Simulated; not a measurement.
**CaGe2Pd2: relaxation of cell and atoms with revPBE+D4**

The system is CaGe2Pd2.

```
CELL_PARAMETERS angstrom
-2.15458 2.15458 5.05605
2.15458 -2.15458 5.05605
2.15458 2.15458 -5.05605
ATOMIC_POSITIONS crystal
Pd 0.25000 0.75000 0.50000
Pd 0.75000 0.25000 0.50000
Ge 0.62379 0.62379 0.00000
Ge 0.37621 0.37621 0.00000
Ca 0.00000 0.00000 0.00000
```

The cell is a database's computed one.

```json
{
  "Program": "unnamed code",
  "Task": "relaxation of cell and atoms",
  "Functional": "revPBE",
  "Dispersion": "D4",
  "Potentials or basis": "built-in PAW",
  "Cutoff": "420 eV (not typed: the program's choice for these potentials)",
  "k mesh": "9 × 9 × 9",
  "Occupations": "fermi-dirac, width 0.05 eV",
  "Spin": "no spin polarisation"
}
```

| Item | Value |
| --- | --- |
| Relaxed volume | 18.70 Å³/atom |
| Relaxed cell | a = 5.936 Å, b = 5.936 Å, c = 5.936 Å, α = 137.76°, β = 137.76°, γ = 61.27° |
| Space group after relaxing (to 0.05 Å) | I4/mmm (No. 139) |
| Energy gained by relaxing | 0.9 meV/atom |
| Ionic steps | 5 |
| Pressure after relaxing | 0.0 GPa |
| Largest force after relaxing | 0.005 eV/Å |
| Band gap on the k mesh | none (metal or under the smearing width) |

Forces in eV/Å, atoms in the order of the input:
```
Pd   0.000  0.000  0.000
Pd   0.000  0.000  0.000
Ge   0.000  0.000  0.005
Ge   0.000  0.000 -0.005
Ca   0.000  0.000  0.000
```

The path:
```tsv
step	energy change (eV)	largest force (eV/Å)	volume (Å³)
1	0.0000	0.1740	93.89
2	-0.0033	0.0647	93.69
3	-0.0048	0.0196	93.36
4	-0.0048	0.0049	93.48
5	-0.0047	0.0049	93.48
```

Final structure:
```
CELL_PARAMETERS angstrom
-2.13893 2.13893 5.10799
2.13893 -2.13893 5.10799
2.13893 2.13893 -5.10799
ATOMIC_POSITIONS crystal
Pd 0.25000 0.75000 0.50000
Pd 0.75000 0.25000 0.50000
Ge 0.62144 0.62144 0.00000
Ge 0.37856 0.37856 0.00000
Ca 0.00000 0.00000 0.00000
```

Levels at points of the mesh, in eV from the Fermi level:
| k point | band 33 | band 34 | band 35 | band 36 | band 37 | band 38 | band 39 | band 40 | band 41 | band 42 |
| --- | --- | --- | --- | --- | --- | --- | --- | --- | --- | --- |
| (0.00, 0.00, 0.00) | -2.25 | -2.03 | -1.40 | -0.54 | -0.54 | 1.09 | 1.74 | 1.74 | 3.14 | 3.69 |

Run time: 39 s on 2 threads of Intel(R) Xeon(R) Platinum 8175M CPU @ 2.50GHz (Skylake/Cascade Lake), with other jobs on the host, peak memory 0.66 GiB.

Caveat: the plane-wave basis is chosen anew once the cell has moved, so the energies of steps on either side of that aren't comparable; pairwise dispersion overbinds metals, which lowers pressure and volume; the PAW data sets come from PBE, with cores solved anew for the run's functional, which leaves a small shift of forces and pressure.
